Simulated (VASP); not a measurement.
# Al2O3 (P-6m2) in VASP: a series of runs

The runs below take Al2O3 through single point, with LDA.

All numbers are computed with VASP 6.6.1; they aren't measurements. Logs are shortened: lines on timing, memory, paths and dates and some standing lists are left out, and cuts for length are marked.

## Step 1: The undisturbed crystal

The structure is hexagonal, space group P-6m2 (No. 187). The conventional cell has a = 2.884 Å, b = 2.884 Å, c = 9.337 Å, α = 90.00°, β = 90.00°, γ = 120.00°. Al (site symmetry 3m) is surrounded by 3 O at 1.80 Å. O (site symmetry 3m) has 3 Al at 1.80 Å as nearest neighbours. Around O (site symmetry -6m2) lie 6 Al at 2.18 Å.

Measurements of this composition are mostly on another form, of space group No. 167.

## Step 2: Single point, LDA

File INCAR:

```
SYSTEM = Al2O3
ADDGRID = .False.
ALGO = Normal
EDIFF = 1E-4
ENCUT = 400
GGA = CA
ISIF = 2
ISMEAR = 0
LASPH = .True.
LCHARG = .False.
LREAL = .False.
LWAVE = .False.
NBANDS = 20
NELM = 100
PREC = Accurate
SIGMA = 0.05
```

File KPOINTS:

```
k-points
0
Gamma
  8 8 2
  0 0 0
```

File POSCAR:

```
Al2O3
1.0
    2.8843249483      0.0000000000      0.0000000000
   -1.4421624742      2.4978986780      0.0000000000
    0.0000000000      0.0000000000      9.3367544600
Al O
2 3
Direct
    0.0201740000      0.0015410000      0.8459560000
   -0.0106190000      0.0116930000      0.1469690000
    0.3593880000      0.6969930000      0.7784420000
    0.6720950000      0.3356920000      0.0006800000
    0.2965360000      0.6254120000      0.2118800000
```

Potentials or basis: VASP PAW LDA potentials, release 64 (Al, O).

On the command line:

```
$ cat potpaw_LDA.64/Al/POTCAR potpaw_LDA.64/O/POTCAR > POTCAR
$ mpirun -np 1 vasp_std > vasp.out
```

OUTCAR:

```text
SYSTEM = Al2O3
   EDIFF = 1E-4
   ENCUT = 400
   GGA = CA
   ISIF = 2
   ISMEAR = 0
   LASPH = .True.
   LREAL = .False.
   NELM = 100
   PREC = Accurate

 Found     68 irreducible k-points:

 Following reciprocal coordinates:
            Coordinates               Weight
  0.000000  0.000000  0.000000      1.000000
  0.125000 -0.000000  0.000000      2.000000
  0.000000  0.125000  0.000000      2.000000
 -0.125000  0.125000  0.000000      2.000000
  0.250000 -0.000000  0.000000      2.000000
  0.000000  0.250000  0.000000      2.000000
   k-points           NKPTS =     68   k-points in BZ     NKDIM =     68   number of bands    NBANDS=     20
   number of dos      NEDOS =    301   number of ions     NIONS =      5
   total plane-waves  NPLWV =  25600
   dimension x,y,z NGX =    20 NGY =   20 NGZ =   64
   dimension x,y,z NGXF=    40 NGYF=   40 NGZF=  128
   ions per type =               2   3
   NGX,Y,Z   is equivalent  to a cutoff of  11.53, 11.53, 11.40 a.u.
   NGXF,Y,Z  is equivalent  to a cutoff of  23.06, 23.06, 22.79 a.u.
 SYSTEM =  Al2O3
   PREC   = accura    normal or accurate (medium, high low for compatibility)
   ISTART =      0    job   : 0-new  1-cont  2-samecut
   ICHARG =      2    charge: 1-file 2-atom 10-const
   ISPIN  =      1    spin polarized calculation?
   LNONCOLLINEAR =      F non collinear calculations
   LSORBIT =      F    spin-orbit coupling
   LASPH  =      T    aspherical Exc in radial PAW
   ENCUT  =  400.0 eV  29.40 Ry    5.42 a.u.   4.70  4.70 15.23*2*pi/ulx,y,z
   NELM   =    100;   NELMIN=  2; NELMDL= -5     # of ELM steps
   EDIFF  = 0.1E-03   stopping-criterion for ELM
   LREAL  =      F    real-space projection
   EDIFFG = 0.1E-02   stopping-criterion for IOM
   NSW    =      0    number of steps for IOM
   IBRION =     -1    ionic relax: 0-MD 1-quasi-New 2-CG
   NFREE  =      0    steps in history (QN), initial steepest desc. (CG)
   ISIF   =      2    stress and relaxation
   ISYM   =      2    0-nonsym 1-usesym 2-fastsym
   POTIM  = 0.5000    time-step for ionic-motion
   TEBEG  =    0.0;   TEEND  =   0.0 temperature during run
   PSTRESS=    0.0 pullay stress
   NELECT =      24.0000    total number of electrons
   NUPDOWN=      -1.0000    fix difference up-down
   EMIN   =  10.00;   EMAX   =-10.00  energy-range for DOS
   EFERMI =   0.00;   METHOD = LEGACY
   ISMEAR =     0;   SIGMA  =   0.05  broadening in eV -4-tet -1-fermi 0-gaus
   EFERMI_NEDOS =   21; number of points for ismear=-14 and -15
   IALGO  =     38    algorithm
   IMIX   =      4    mixing-type and parameters
     AMIX     =   0.40;   BMIX     =  1.00
     AMIX_MAG =   1.60;   BMIX_MAG =  1.00
  volume/ion in A,a.u.               =      13.45        90.79
  Fermi-wavevector in a.u.,A,eV,Ry     =   1.161111  2.194181 18.343074  1.348178
  Thomas-Fermi vector in A             =   2.297686
   LORBIT       =      0    0 simple, 1 ext, 2 COOP (PROOUT), +10 PAW based schemes
   GGA     = CA    functional components
   LHFCALC =     F    Hartree Fock is set to
   AEXX    =    0.0000 exact exchange contribution
   IVDW    =     0    specifies the selected vdW correction
   LEPSILON=     F    determine dielectric tensor
   LRPA    =     F    only Hartree local field effects (RPA)
 non-spin polarized calculation
 Gauss-broadening in eV      SIGMA  =   0.05
  energy-cutoff  :      400.00
  volume of cell :       67.27
 maximum number of plane-waves:      1243
   NGX =  9   NGY =  9   NGZ = 31

 number of electron      23.9999999 magnetization

 Free energy of the ion-electron system (eV)
  ---------------------------------------------------
  ext. energy  EPLUGINS =         0.00000000
  ---------------------------------------------------
  free energy    TOTEN  =       -39.88363907 eV

  energy without entropy =      -39.88363907  energy(sigma->0) =      -39.88363907

 E-fermi :   1.0557     XC(G=0):  -8.8558

 val. band max:        0.7692392771   @ k =  -0.2500   0.1250   0.0000
 cond. band min:       5.5684964992   @ k =   0.0000   0.0000   0.0000
 fundamental gap:      4.7992572221
 Fermi energy:         1.0556778975

 k-point     1 :       0.0000    0.0000    0.0000
  band No.  band energies     occupation
      1     -17.8496      2.00000
      2     -16.9979      2.00000
      3     -15.3684      2.00000
      4      -4.1614      2.00000
      5      -1.5627      2.00000
      6      -1.2632      2.00000
[... 12 lines left out ...]
     19      15.1189      0.00000
     20      15.3107      0.00000

 k-point     2 :       0.1250   -0.0000    0.0000
  band No.  band energies     occupation
      1     -17.6559      2.00000
      2     -16.8507      2.00000
      3     -15.3003      2.00000
      4      -4.0700      2.00000
      5      -2.0600      2.00000
      6      -1.6967      2.00000
[... 12 lines left out ...]
     19      14.0972      0.00000
     20      15.1435      0.00000

 k-point     3 :       0.0000    0.1250    0.0000
  band No.  band energies     occupation
      1     -17.6567      2.00000
      2     -16.8518      2.00000
      3     -15.2974      2.00000
      4      -4.0641      2.00000
      5      -2.0438      2.00000
      6      -1.6745      2.00000
[... 12 lines left out ...]
     19      14.2479      0.00000
     20      15.2023      0.00000

 k-point     4 :      -0.1250    0.1250    0.0000
  band No.  band energies     occupation
      1     -17.6562      2.00000
      2     -16.8511      2.00000
      3     -15.2987      2.00000
      4      -4.0680      2.00000
      5      -2.0815      2.00000
      6      -1.6989      2.00000
[... 12 lines left out ...]
     19      14.1729      0.00000
     20      15.1273      0.00000

 k-point     5 :       0.2500   -0.0000    0.0000
  band No.  band energies     occupation
      1     -17.1307      2.00000
      2     -16.4690      2.00000
      3     -15.1616      2.00000
      4      -4.2171      2.00000
      5      -3.4023      2.00000
      6      -2.5123      2.00000
[... 12 lines left out ...]
     19      13.3513      0.00000
     20      14.2423      0.00000

 k-point     6 :       0.0000    0.2500    0.0000
  band No.  band energies     occupation
      1     -17.1346      2.00000
      2     -16.4766      2.00000
      3     -15.1458      2.00000
      4      -4.1840      2.00000
      5      -3.4399      2.00000
      6      -2.5301      2.00000
[... 12 lines left out ...]
     19      13.3810      0.00000
     20      14.0482      0.00000

 [... further k-points ...]
[... 5 lines left out ...]
  --------------------------------------------------------------------------------------
  -------------------------------------------------------------------------------------
  Total       -3.6297636     -1.3789579     -2.2253075     -0.2199592      3.3290195     -0.2862264
  in kB      -86.4517892    -32.8432892    -53.0011966     -5.2388725     79.2888253     -6.8171881
  external PRESSURE =     -57.4320917 kB  Pullay stress =       0.0000000 kB

 VOLUME and BASIS-vectors are now :
 -----------------------------------------------------------------------------
  energy-cutoff  :      400.00
  volume of cell :       67.27
      direct lattice vectors                 reciprocal lattice vectors
     2.884324948  0.000000000  0.000000000     0.346701574  0.200168247  0.000000000
    -1.442162474  2.497898678  0.000000000     0.000000000  0.400336494  0.000000000
     0.000000000  0.000000000  9.336754460     0.000000000  0.000000000  0.107103598

 POSITION                                       TOTAL-FORCE (eV/Angst)
 -----------------------------------------------------------------------------------
      0.05597      0.00385      7.89848        -0.474439      1.128827      1.142410
      2.83683      0.02921      1.37221        -0.063594     -3.226580     -1.338950
      0.03141      1.74102      7.26812         0.544873     -1.251720     -0.320247
      1.45442      0.83852      0.00635        -0.131277     -0.092795     -0.752538
     -0.04664      1.56222      1.97827         0.124437      3.442267      1.269325
 -----------------------------------------------------------------------------------
    total drift:                                0.000541      0.000360      0.001289

  FREE ENERGIE OF THE ION-ELECTRON SYSTEM (eV)
  ---------------------------------------------------
  free  energy   TOTEN  =       -39.8836390683 eV

  energy  without entropy=      -39.8836390683  energy(sigma->0) =      -39.88363907
```

Wall time 29 s (1 thread of Intel Xeon 6975P-C (Granite Rapids), shared host); peak memory 0.17 GiB.

These settings aren't checked as converged: the numbers below hold their error.

What came out:

| Property | Result |
| --- | --- |
| Free energy | -39.8836 eV |
| Largest force | 3.671 eV/Å |
| Band gap on the k mesh | 4.80 eV, indirect (least direct gap 5.10 eV) |

Caveat: the cutoff is under 1.25 times the usual one of these potentials, so pressure, stress and relaxed cells hold a basis-set (Pulay) error.

## Step 3: Single point, LDA

Edit INCAR of step 2 so:

```diff
@@ -3,3 +3,3 @@
 ALGO = Normal
-EDIFF = 1E-4
+EDIFF = 1E-7
 ENCUT = 400
@@ -8,3 +8,3 @@
 ISMEAR = 0
-LASPH = .True.
+LASPH = .False.
 LCHARG = .False.
```

KPOINTS is that of step 2.

POSCAR is that of step 2.

Potentials or basis: VASP PAW LDA potentials, release 64 (Al, O).

On the command line:

```
$ cat potpaw_LDA.64/Al/POTCAR potpaw_LDA.64/O/POTCAR > POTCAR
$ mpirun -np 1 vasp_std > vasp.out
```

Wall time 34 s (1 thread of Intel Xeon 6975P-C (Granite Rapids), shared host); peak memory 0.17 GiB.

These settings aren't checked as converged: the numbers below hold their error.

What came out:

```yaml
Free_energy: -39.8837 eV
Largest_force: 3.670 eV/Å
Band_gap_on_the_k_mesh: 4.80 eV, indirect (least direct gap 5.10 eV)
```

Caveat: the cutoff is under 1.25 times the usual one of these potentials, so pressure, stress and relaxed cells hold a basis-set (Pulay) error.

## Step 4: Single point, LDA

Edit INCAR of step 3 so:

```diff
@@ -4,3 +4,3 @@
 EDIFF = 1E-7
-ENCUT = 400
+ENCUT = 500
 GGA = CA
@@ -8,3 +8,3 @@
 ISMEAR = 0
-LASPH = .False.
+LASPH = .True.
 LCHARG = .False.
```

KPOINTS is that of step 3.

POSCAR is that of step 3.

On the command line:

```
$ cat potpaw_LDA.64/Al/POTCAR potpaw_LDA.64/O/POTCAR > POTCAR
$ mpirun -np 1 vasp_std > vasp.out
```

Wall time 48 s (1 thread of Intel Xeon 6975P-C (Granite Rapids), shared host); peak memory 0.2 GiB.

The run converged, but some of its settings lie outside the range that counts as converged, so its numbers aren't taken as properties of the crystal.

What came out:

| Quantity | Value |
| --- | --- |
| Free energy | -39.8120 eV |
| Pressure | -1.7 GPa |
| Largest force | 3.677 eV/Å |
| Band gap on the k mesh | 4.80 eV, indirect (least direct gap 5.10 eV) |

## Step 5: Single point, LDA

Edit INCAR of step 4 so:

```diff
@@ -4,3 +4,3 @@
 EDIFF = 1E-7
-ENCUT = 500
+ENCUT = 400
 GGA = CA
```

File KPOINTS:

```
k-points
0
Gamma
  9 9 3
  0 0 0
```

POSCAR is that of step 4.

On the command line:

```
$ cat potpaw_LDA.64/Al/POTCAR potpaw_LDA.64/O/POTCAR > POTCAR
$ mpirun -np 1 vasp_std > vasp.out
```

Run time: 60 s. Hardware: 1 thread of Intel Xeon 6975P-C (Granite Rapids), shared host; peak memory 0.2 GiB.

The run converged, but some of its settings lie outside the range that counts as converged, so its numbers aren't taken as properties of the crystal.

What came out:

```
Free energy            : -39.8837 eV
Largest force          : 3.669 eV/Å
Band gap on the k mesh : 4.79 eV, indirect (least direct gap 5.10 eV)
```

Caveat: the cutoff is under 1.25 times the usual one of these potentials, so pressure, stress and relaxed cells hold a basis-set (Pulay) error; an odd mesh through Γ misses points on the zone boundary, where band edges often lie.
